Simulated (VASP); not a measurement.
Crystal: CrTe.

```
Cr Te
1.0
     3.98100    0.00000    0.00000
    -1.99050    3.44765    0.00000
     0.00000    0.00000    6.21100
Cr Te
2 2
Direct
  0.00000 0.00000 0.00000
  0.00000 0.00000 0.50000
  0.33333 0.66667 0.25000
  0.66667 0.33333 0.75000
```

Base run:

* Program: VASP 6.6.1
* Functional: LDA
* Potentials or basis: VASP PAW LDA potentials, release 64 (Cr_pv, Te)
* Cutoff: 520 eV
* k mesh: 6 × 6 × 3
* Occupations: gaussian, width 0.05 eV
* Spin: collinear spin, twin_end start
* Starting moments: [4.41, -4.41, -0.0, -0.0] μB
* Hubbard terms: Cr d U = 7.0 eV, J = 0.7 eV

Its results: band gap on the k mesh none (metal or under the smearing width); pressure 7.1 GPa; net moment 0.00 μB per cell; site moments Cr +4.02, -4.02; Te +0.00 μB.

The run is repeated on the same cell with these changes: further incar settings from ALGO = Normal; EDIFF = 1e-07; NBANDS = 30 to ALGO = Normal; EDIFF = 1e-06; NBANDS = 30; moments at the start from [4.41, -4.41, -0.0, -0.0] to [0.55, 0.51, -0.3, -0.3]. What comes out?

Band gap on the k mesh none (metal or under the smearing width); pressure 7.3 GPa; net moment 8.00 μB per cell; site moments Cr +4.03; Te -0.23 μB.

Caveats: the U is typed as a test and isn't derived for this compound.

Time and hardware: of two timed runs behind this (LDA+U single point; inputs of 4 atoms), the shorter needed 50 s of wall time and the longer 64 s, on one MPI rank of AMD EPYC 9R45 (Zen 5). Launch command: `mpirun -np 1 vasp_std > vasp.out`. The hosts were shared with other jobs, which can slow a run.
